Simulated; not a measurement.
PtS:

```xyz
4
Lattice="3.4945 0.0000 0.0000 0.0000 3.4945 0.0000 0.0000 0.0000 6.1163" Properties=species:S:1:pos:R:3 pbc="T T T"
Pt    0.0000    1.7472    0.0000
Pt    1.7472    0.0000    3.0581
S     0.0000    0.0000    1.5291
S     0.0000    0.0000    4.5872
```

The cell comes from a database or a generator and needn't be the stable form of this composition.

Base run:

```yaml
Program: an electronic-structure code
Functional: BLYP
Potentials_or_basis: built-in PAW
Cutoff: 420 eV
Density_cutoff: 1680 eV
k_mesh: 8 × 8 × 5
Occupations: fermi-dirac, width 0.05 eV
Spin: no spin polarisation
```

Its results: band gap on the k mesh 0.47 eV, direct.

After a change of settings the same cell gave: band gap on the k mesh 1.54 eV, direct. Which change was it?
A. functional from BLYP to PBE0; k mesh from 8 × 8 × 5 to 6 × 6 × 4
B. functional from BLYP to LDA
C. functional from BLYP to r2SCAN; cutoff from 420 eV to 500 eV; density cutoff from 1680 eV to 2000 eV
D. functional from BLYP to HSE03; k mesh from 8 × 8 × 5 to 4 × 4 × 3

D.

Caveats: some runs use coarse meshes; spin-orbit coupling is left out, which moves the levels of the heavy elements; the k mesh misses the band edges, so the gap on the mesh is wider than the one along the path (some runs).

Not every run made on this cell is shown here.

Time and hardware: 7 timed runs behind this (inputs of 4 atoms) took 8.7 s to 6.7 min of wall time each (median 30 s), on 1 to 2 threads of various AMD EPYC and Intel Xeon processors, plus one NVIDIA H100 GPU for 2 of the runs. The hosts were shared, so the times are rough. The program was a development build.
